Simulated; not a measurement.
## ZnCu: the effect of functional

ZnCu:

```
CELL_PARAMETERS angstrom
2.94500 0.00000 0.00000
0.00000 2.94500 0.00000
0.00000 0.00000 2.94500
ATOMIC_POSITIONS crystal
Zn 0.50000 0.50000 0.50000
Cu 0.00000 0.00000 0.00000
```

Alike in all runs:

- Program: an electronic-structure code
- Task: band structure
- Potentials or basis: all-electron LAPW, scalar-relativistic
- Basis error allowed: 0.001 eV/atom
- k mesh: 9 × 9 × 9
- Occupations: fermi-dirac, width 0.05 eV
- Spin: no spin polarisation

| functional | cutoff | pressure (GPa) |
| --- | --- | --- |
| PBEsol | 295 eV (chosen from the basis error) | -4.5 |
| LDA | 296 eV (chosen from the basis error) | ? |
| r2SCAN | 295 eV (chosen from the basis error) | -3.2 |

Problem. What does the run with functional LDA give?

Solution. Pressure -9.6 GPa.

Runs at the PBE level aren't shown here.

Time and hardware: 3 timed runs behind this (inputs of 2 atoms) took 11 to 14 s of wall time each, on one thread of Arm Neoverse V2. The hosts were shared with other jobs. The program was a development build.
